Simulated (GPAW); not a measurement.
# SnS (Fm-3m) in GPAW: single point with PBEsol

Aim: the single point of SnS with PBEsol.

Everything below comes from runs of GPAW 26.7.0. Logs are shortened: lines on timing, memory, paths and dates and some standing lists are left out, and cuts for length are marked. The log counts tension as positive stress, the text compression.

## 1. The crystal as given

It takes space group Fm-3m (No. 225, cubic). Conventional cell: a = 5.800 Å, b = 5.800 Å, c = 5.800 Å, α = 90.00°, β = 90.00°, γ = 90.00°. Around Sn (site symmetry m-3m) lie 6 S at 2.90 Å. Around S (site symmetry m-3m) lie 6 Sn at 2.90 Å.

Measurements of this composition are mostly on another form, of space group No. 62.

## 2. Single point, PBEsol

Contents of run.py:

```python
from ase import Atoms
from ase.dft.bandgap import bandgap
from ase.io import write
from ase.units import GPa
from gpaw import GPAW, PW, setup_paths

setup_paths.insert(0, '.')

atoms = Atoms(['Sn', 'S'],
              cell=[[0.0, 2.9, 2.9],
                    [2.9, 0.0, 2.9],
                    [2.9, 2.9, 0.0]],
              scaled_positions=[[0.5, 0.5, 0.5],
                                [0.0, 0.0, 0.0]],
              pbc=True)

calc = GPAW(mode=PW(450),
            xc='PBEsol',
            kpts={'size': (7, 7, 7), 'gamma': True},
            occupations={'name': 'fermi-dirac', 'width': 0.05},
            nbands=19,
            maxiter=120,
            txt='gpaw.txt')
atoms.calc = calc
energy = atoms.get_potential_energy()
forces = atoms.get_forces()
stress = atoms.get_stress()
calc.write('gs.gpw')
write('result.traj', atoms)
print(f'Energy: {energy:.6f} eV')
print('Forces (eV/A):')
print(forces.round(4))
print('Stress (GPa):', (stress / GPa).round(3))
print('Fermi level:', round(calc.get_fermi_level(), 4), 'eV')
print(f'Gap: {bandgap(calc)[0]:.4f} eV, direct: {bandgap(calc, direct=True)[0]:.4f} eV')
```

Potentials or basis: PAW data sets generated in the run's folder for this functional, pw.

Started as:

```
> gpaw-setup -f PBEsol S Sn
> OMP_NUM_THREADS=1 python run.py
```

gpaw.txt:

```text
__  _  _
 | _ |_)|_||  |
 |__||  | ||/\| - 26.7.0

Input parameters:
  mode=PW(ecut=450.00000000000006),
  kpts=MonkhorstPack(size=(7, 7, 7), gamma=True),
  maxiter=120,
  nbands=19,
  occupations=Occupations(name='fermi-dirac', width=0.05),
  xc=XC(name='PBEsol')

Diagonalizing LCAO Hamiltonian
Converting LCAO to pw mode

                Sn

       S

Atoms  # Å, Bohr magnetons
|   | symbol |        x |        y |        z |    initial magnetic moments |
|---|--------|----------|----------|----------|-----------------------------|
| 0 |     Sn | 2.900000 | 2.900000 | 2.900000 | ( 0.0000,  0.0000,  0.0000) |
| 1 |      S | 0.000000 | 0.000000 | 0.000000 | ( 0.0000,  0.0000,  0.0000) |

Unit cell  # Å
| periodic |        x |        y |        z |  lengths |    angles |
|----------|----------|----------|----------|----------|-----------|
|      yes | 0.000000 | 2.900000 | 2.900000 | 4.101219 | 60.000000 |
|      yes | 2.900000 | 0.000000 | 2.900000 | 4.101219 | 60.000000 |
|      yes | 2.900000 | 2.900000 | 0.000000 | 4.101219 | 60.000000 |

Number of symmetries: 48
Symmetry operations  # r_c * U_cc + t_c -> r_c
|    | kind |            matrix            |
|----|------|------------------------------|
|  0 |  σ   |  1, 0, 0,  1, 0,-1,  1,-1, 0 |
|  1 |  C2  |  1, 0, 0,  1,-1, 0,  1, 0,-1 |
|  2 |  E   |  1, 0, 0,  0, 1, 0,  0, 0, 1 |
|  3 |  σ   |  1, 0, 0,  0, 0, 1,  0, 1, 0 |
|  4 |  C4  |  1, 0,-1,  1, 0, 0,  1,-1, 0 |
|  5 |  S6  |  1, 0,-1,  1,-1, 0,  1, 0, 0 |
|  6 |  σ   |  1, 0,-1,  0, 1,-1,  0, 0,-1 |
|  7 |  C3  |  1, 0,-1,  0, 0,-1,  0, 1,-1 |
|  8 |  S6  |  1,-1, 0,  1, 0, 0,  1, 0,-1 |
|  9 |  C4  |  1,-1, 0,  1, 0,-1,  1, 0, 0 |
| 10 |  C3  |  1,-1, 0,  0,-1, 1,  0,-1, 0 |
| 11 |  σ   |  1,-1, 0,  0,-1, 0,  0,-1, 1 |
| 12 |  σ   |  0, 1, 0,  1, 0, 0,  0, 0, 1 |
| 13 |  C4  |  0, 1, 0,  0, 1,-1, -1, 1, 0 |
| 14 |  C3  |  0, 1, 0,  0, 0, 1,  1, 0, 0 |
| 15 |  S6  |  0, 1, 0, -1, 1, 0,  0, 1,-1 |
| 16 |  C2  |  0, 1,-1,  1, 0,-1,  0, 0,-1 |
| 17 |  σ   |  0, 1,-1,  0, 1, 0, -1, 1, 0 |
| 18 |  S4  |  0, 1,-1,  0, 0,-1,  1, 0,-1 |
| 19 |  C4  |  0, 1,-1, -1, 1, 0,  0, 1, 0 |
| 20 |  C3  |  0, 0, 1,  1, 0, 0,  0, 1, 0 |
| 21 |  σ   |  0, 0, 1,  0, 1, 0,  1, 0, 0 |
| 22 |  S6  |  0, 0, 1,  0,-1, 1, -1, 0, 1 |
| 23 |  C4  |  0, 0, 1, -1, 0, 1,  0,-1, 1 |
| 24 |  S4  |  0, 0,-1,  1, 0,-1,  0, 1,-1 |
| 25 |  C3  |  0, 0,-1,  0, 1,-1,  1, 0,-1 |
| 26 |  C2  |  0, 0,-1,  0,-1, 0, -1, 0, 0 |
| 27 |  S6  |  0, 0,-1, -1, 0, 0,  0,-1, 0 |
| 28 |  S4  |  0,-1, 1,  1,-1, 0,  0,-1, 0 |
| 29 |  C4  |  0,-1, 1,  0, 0, 1, -1, 0, 1 |
| 30 |  C2  |  0,-1, 1,  0,-1, 0,  1,-1, 0 |
| 31 |  σ   |  0,-1, 1, -1, 0, 1,  0, 0, 1 |
| 32 |  C3  |  0,-1, 0,  1,-1, 0,  0,-1, 1 |
| 33 |  S6  |  0,-1, 0,  0, 0,-1, -1, 0, 0 |
| 34 |  S4  |  0,-1, 0,  0,-1, 1,  1,-1, 0 |
| 35 |  C2  |  0,-1, 0, -1, 0, 0,  0, 0,-1 |
| 36 |  C2  | -1, 1, 0,  0, 1, 0,  0, 1,-1 |
| 37 |  S6  | -1, 1, 0,  0, 1,-1,  0, 1, 0 |
| 38 |  S4  | -1, 1, 0, -1, 0, 1, -1, 0, 0 |
| 39 |  C3  | -1, 1, 0, -1, 0, 0, -1, 0, 1 |
| 40 |  S6  | -1, 0, 1,  0, 0, 1,  0,-1, 1 |
| 41 |  C2  | -1, 0, 1,  0,-1, 1,  0, 0, 1 |
| 42 |  C3  | -1, 0, 1, -1, 1, 0, -1, 0, 0 |
| 43 |  S4  | -1, 0, 1, -1, 0, 0, -1, 1, 0 |
| 44 |  C2  | -1, 0, 0,  0, 0,-1,  0,-1, 0 |
| 45 |  i   | -1, 0, 0,  0,-1, 0,  0, 0,-1 |
| 46 |  σ   | -1, 0, 0, -1, 1, 0, -1, 0, 1 |
| 47 |  C2  | -1, 0, 0, -1, 0, 1, -1, 1, 0 |

BZ-sampling:
  Number of BZ points: 343
  Number of IBZ points: 20

  Monkhorst-Pack size: [7, 7, 7]
  Monkhorst-Pack shift: [0, 0, 0]

K-points  # in reciprocal-cell coordinates
|     |                                coordinates |     weight |
|-----|--------------------------------------------|------------|
|   0 | (  0.00000000,   0.00000000,   0.00000000) | 0.00291545 |
|   1 | (  0.14285714,   0.14285714,   0.00000000) | 0.01749271 |
|   2 | (  0.14285714,   0.14285714,   0.14285714) | 0.02332362 |
|   3 | (  0.28571429,   0.14285714,   0.14285714) | 0.03498542 |
|   4 | (  0.28571429,   0.28571429,   0.00000000) | 0.01749271 |
|   5 | (  0.28571429,   0.28571429,   0.14285714) | 0.06997085 |
|   6 | (  0.28571429,   0.28571429,   0.28571429) | 0.02332362 |
|   7 | (  0.42857143,  -0.28571429,  -0.28571429) | 0.03498542 |
|   8 | (  0.42857143,   0.28571429,  -0.42857143) | 0.13994169 |
|   9 | (  0.42857143,   0.28571429,  -0.28571429) | 0.06997085 |
| ... |                                            |            |
|  19 | (  0.42857143,   0.42857143,   0.42857143) | 0.02332362 |

Plane wave coefficients: 1067
Cutoff: 450.00000000000006 eV

Spin-components: 1 (collinear spins)
Bands:           19
Projectors:      11
Spin-degeneracy: 2
Datatype:        complex128

Parallelization:
  kpt:    1
  domain: 1
  band:   1

Density:
  Valence electrons: 20.0
  Components: 1
  Grid points: [21 21 21]
  Charge: 0.0  # |e|

Potential:
  Grid points: [21 21 21]

species:
  Sn:
    name:    Tin
    Z:       50.0
    valence: 14
    core:    36
    charge:  0.0  # [|e|]
    compensation charges:
      type: gauss
      rc: 0.38  # [Å]
      lmax: 2
    cutoffs:
      filter: 2.23  # [Å]
      core: 2.35  # [Å]
    projectors
    | kind |    occ | energy [eV] | rcut [Å] |
    |------|--------|-------------|----------|
    |   5s |  2.000 |     -10.584 |    1.201 |
    |   5p |  2.000 |      -3.711 |    1.270 |
    |   4d | 10.000 |     -25.798 |    1.185 |
    |    s |        |      16.628 |    1.201 |
    |    p |        |      23.501 |    1.270 |
    |    d |        |       1.413 |    1.185 |

    Using partial waves for Sn as LCAO basis

  S:
    name:    Sulfur
    Z:       16.0
    valence: 6
    core:    10
    charge:  0.0  # [|e|]
    compensation charges:
      type: gauss
      rc: 0.24  # [Å]
      lmax: 2
    cutoffs:
      filter: 1.77  # [Å]
      core: 1.66  # [Å]
    projectors
    | kind |    occ | energy [eV] | rcut [Å] |
    |------|--------|-------------|----------|
    |   3s |  2.000 |     -17.192 |    0.974 |
    |   3p |  4.000 |      -6.978 |    0.979 |
    |    s |        |      10.020 |    0.974 |
    |    p |        |      20.234 |    0.979 |
    |    d |        |       0.000 |    0.900 |

    Using partial waves for S as LCAO basis

Reference energy: -178776.102675  # eV

eigensolver:
  PPCG
  Converge bands: occupied
  niter=2

density mixing:
  MSR1-Mixer
  Pratt-step length: 0.05
  Maximum mixing coefficient: 0.75
  Old densities: 10
  SVD Regularization: 0.005
  Good broyden scale: 1.0
  Trust region scale: 1.0
  Backstep threshold: 4.0
  History deletion threshold: 6.0
  Fourier metric: weight=20.0, sigma=0.015

occupation numbers:
  Fermi-Dirac:
    width: 0.0500  # eV

poisson solver:
  ecut: 3600.0000000000005  # eV

xc functional:
  name: PBEsol with 2 nearest neighbor stencil

convergence criteria:
- Maximum [total energy] change in last 3 cyles: 0.0005 eV / valence electron
- Maximum integral of absolute [dens]ity change: 0.0001 electrons / valence electron
- Maximum integral of absolute [eigenst]ate change: 4e-08 eV^2 / valence electron
maximum number of iterations: 120

SCF iterations
|iter     | |      energy | eigst |  dens |
|---------|-|-------------|-------|-------|
|iter:   1| |   -9.911239 | -0.15 |       |
|iter:   2| |   -9.850426 | -2.23 | -1.26 |
|iter:   3| |   -9.655413 | -2.18 | -1.31 |
|iter:   4| |   -9.654638 | -4.21 | -1.91 |
|iter:   5| |   -9.654693c| -4.78 | -2.29 |
|iter:   6| |   -9.654699c| -6.22 | -3.32 |
|iter:   7| |   -9.654700c| -7.23 | -3.79 |
|iter:   8| |   -9.654700c| -7.75c| -4.80c|

Converged in 8 steps
Energy contributions relative to reference atoms: (reference = -178776.102675)

Energy contributions:
  Kinetic:           9.624768
  Coulomb:         -10.453300
  Zero:              0.069402
  External:          0.000000
  Xc:               -8.895558
  Entropy:          -0.000023
  Spinorbit:         0.000000
  ----------------------------
  Free energy:      -9.654712
  Extrapolated:     -9.654700

dipole moment: (-18.627277, -18.627277, -18.627277)  # |e|*Ang

Fermi level: 6.493
Eigenvalues  # (at kpt = [0.000, 0.000, 0.000])
| band index |      eig [eV] | occ [0-2] |
|------------|---------------|-----------|
|          0 |       -15.297 |     2.000 |
|        ... |               |           |
|          2 |       -15.297 |     2.000 |
|          3 |       -15.295 |     2.000 |
|          4 |       -15.295 |     2.000 |
|          5 |        -7.777 |     2.000 |
|          6 |         1.389 |     2.000 |
|          7 |         3.641 |     2.000 |
|          8 |         3.641 |     2.000 |
|          9 |         3.641 |     2.000 |
|         10 |        11.001 |     0.000 |
|         11 |        11.001 |     0.000 |
|         12 |        11.001 |     0.000 |
|         13 |        12.083 |     0.000 |
|         14 |        12.083 |     0.000 |
|         15 |        12.083 |     0.000 |
|         16 |        14.318 |     0.000 |
|         17 |        14.318 |     0.000 |
|         18 |        14.748 |     0.000 |

Gap: 0.877 eV
Transition (v -> c):
  (s=0, k=12, n=9, [0.43, 0.29, 0.29]) -> (s=0, k=12, n=10, [0.43, 0.29, 0.29])
No difference between direct/indirect transitions

Forces  # eV/Ang
|        x |       y |       z |
|----------|---------|---------|
| -0.00000 | 0.00000 | 0.00000 |  # Sn   0
|  0.00000 | 0.00000 | 0.00000 |  # S    1

Stress tensor  # eV/Ang^3
|         x |         y |         z |
|-----------|-----------|-----------|
|  0.018489 | -0.000000 | -0.000000 |
| -0.000000 |  0.018489 |  0.000000 |
| -0.000000 |  0.000000 |  0.018489 |

# Writing to gs.gpw (mode='')
```

It took 6.5 s on 1 thread of Intel Xeon 6975P-C (Granite Rapids), shared host; peak memory 0.14 GiB.

Results:

```yaml
Free_energy: -9.6547 eV
Pressure: -3.0 GPa
```

Caveat: the cutoff is short for stress and forces, so pressures can be off by a GPa or more; this odd mesh misses L, where the gap lies, so gap, dielectric constants and Born charges aren't listed.

## 3. For comparison

An earlier run on the cell as given: functional PBEsol; potentials or basis PAW data sets generated in the run's folder for this functional; cutoff 600 eV; basis pw; k mesh 8 × 8 × 8; occupations fermi-dirac, width 0.05 eV; no spin polarisation.

* Pressure: -2.0 GPa
* Band gap on the k mesh: 0.67 eV, indirect (least direct gap 0.74 eV)
